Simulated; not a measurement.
**C: the effect of functional**

The system is C.

```xyz
2
Lattice="2.0986 -1.2117 0.0000 2.0986 1.2117 0.0000 -1.3604 0.0000 3.4555" Properties=species:S:1:pos:R:3 pbc="T T T"
C    -0.6609    0.0000    3.4552
C     3.4976    0.0000    0.0003
```

This is a stacking variant of graphite.

The cell isn't the ideal one: volume scaled by 0.96.

Alike in all runs:

```yaml
Program: an electronic-structure code
Task: single point
Potentials_or_basis: all-electron LAPW, scalar-relativistic
Basis_error_allowed: 0.001 eV/atom
k_mesh: 13 × 13 × 8
Occupations: fermi-dirac, width 0.05 eV
Spin: no spin polarisation
```

Question: One run gave: gap on the mesh 0.91 eV; pressure 7.5 GPa. Which functional did it use?
A. r2SCAN
B. PBEsol
C. LDA

Answer: C.

| functional | cutoff | gap on the mesh (eV) | pressure (GPa) |
| --- | --- | --- | --- |
| LDA | 547 eV (chosen from the basis error) | 0.91 | 7.5 |
| PBEsol | 543 eV (chosen from the basis error) | 0.93 | 12.8 |
| r2SCAN | 542 eV (chosen from the basis error) | 1.00 | 11.7 |

Caveats: an odd mesh through Γ misses points on the zone boundary, where band edges often lie; this functional lacks dispersion, which binds the layers, so the pressure and a relaxed spacing across them are unreliable (some runs).

Runs at the PBE level aren't shown here.

Wall time of the runs with 2 atoms in the input: r2SCAN single point, 75 s; PBEsol single point, 76 s; LDA single point, 1.7 min. They ran on one thread of Intel Xeon at 2.5 GHz (Skylake/Cascade Lake). This isn't a like-for-like benchmark. The hosts were shared, so the times are rough. The program was a development build.
